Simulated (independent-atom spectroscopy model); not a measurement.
## Photoelectron survey of CaGaN

Material: CaGaN, density 4.269 g/cm³ (from a cell in the Crystallography Open Database). Simulated survey. Each area is atoms × Dirac-Hartree-Slater cross section × dipole angular factor (unpolarised light) × TPP-2M mean free path, with flat transmission and tabulated elemental binding energies, so there are no chemical shifts. The TPP-2M gap parameter is set to 0, which shortens the paths if the solid is an insulator. Listed are full shells bound by more than 14 eV, with kinetic energy above 150 eV and area above 1 % of the strongest (a doublet is listed only if both partners pass the cuts on binding and kinetic energy, and then whole if its stronger partner passes 1 %); Auger lines and the 2s levels of N, O and F are left out, and shallow levels are bands in real solids.

Conditions: photon energy 1486.7 eV, 45° between source and analyser.

Peaks as binding energy (eV) (assignment, relative intensity): 18.7 (Ga 3d, 14.7), 25.4 (Ca 3p, 6.6), 44.3 (Ca 3s, 4.1), 100.0 (Ga 3p3/2, 25.5), 103.5 (Ga 3p1/2, 13.3), 159.5 (Ga 3s, 12.4), 346.2 (Ca 2p3/2, 35.3), 349.7 (Ca 2p1/2, 18.1), 401.6 (N 1s, 16.7), 438.4 (Ca 2s, 23.8), 1116.4 (Ga 2p3/2, 100.0), 1143.2 (Ga 2p1/2, 49.3), 1299.0 (Ga 2s, 17.2).

Q: How do the shares of the listed intensity compare with the atomic fractions?

A: Ga: 69.0 % of the intensity, 33.3 % of the atoms; Ca: 26.1 % of the intensity, 33.3 % of the atoms; N: 5.0 % of the intensity, 33.3 % of the atoms. Subshell cross sections and mean free paths differ from peak to peak.
